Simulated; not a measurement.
LuSb:

```
Lu Sb
1.0
     0.00000    3.03933    3.03933
     3.03933    0.00000    3.03933
     3.03933    3.03933    0.00000
Lu Sb
1 1
Direct
  0.00000 0.00000 0.00000
  0.50000 0.50000 0.50000
```

The cell is a database's computed one.

| Quantity | Value |
| --- | --- |
| Program | unnamed code |
| Task | relaxation of cell and atoms |
| Functional | BLYP |
| Potentials or basis | all-electron LAPW, scalar-relativistic |
| Basis error allowed | 0.001 eV/atom |
| k mesh | 8 × 8 × 8 |
| Occupations | fermi-dirac, width 0.05 eV |
| Spin | no spin polarisation |

At the start: volume 28.08 Å³/atom.

Question: How do energy, volume and symmetry change on relaxing?

Answer: Over 5 steps the energy falls by 18.7 meV/atom and the volume is 29.78 Å³/atom (+6.1 %); space group Fm-3m (No. 225, to 0.05 Å).

The path:
| step | energy change (eV) | largest force (eV/Å) | volume (Å³) |
| --- | --- | --- | --- |
| 1 | 0.0000 | 0.0000 | 56.15 |
| 2 | -0.0191 | 0.0000 | 62.19 |
| 3 | -0.0373 | 0.0000 | 59.81 |
| 4 | -0.0374 | 0.0000 | 59.56 |
| 5 | -0.0374 | 0.0000 | 59.56 |

Final structure:
```
CELL_PARAMETERS angstrom
0.00000 3.09956 3.09956
3.09956 0.00000 3.09956
3.09956 3.09956 0.00000
ATOMIC_POSITIONS crystal
Lu 0.00000 0.00000 0.00000
Sb 0.50000 0.50000 0.50000
```

Timing: the BLYP cell relaxation behind this (2 atoms in its input) took 40 s on one thread of Arm Neoverse V1, with a peak memory of 0.34 GiB. Launch command: `dft run input.yaml --threads 1 --pin off --max-ram 3072MiB --backend cpu --events-out ev --progress --plain --runs-dir out`. The host was shared, and the program was a development build.
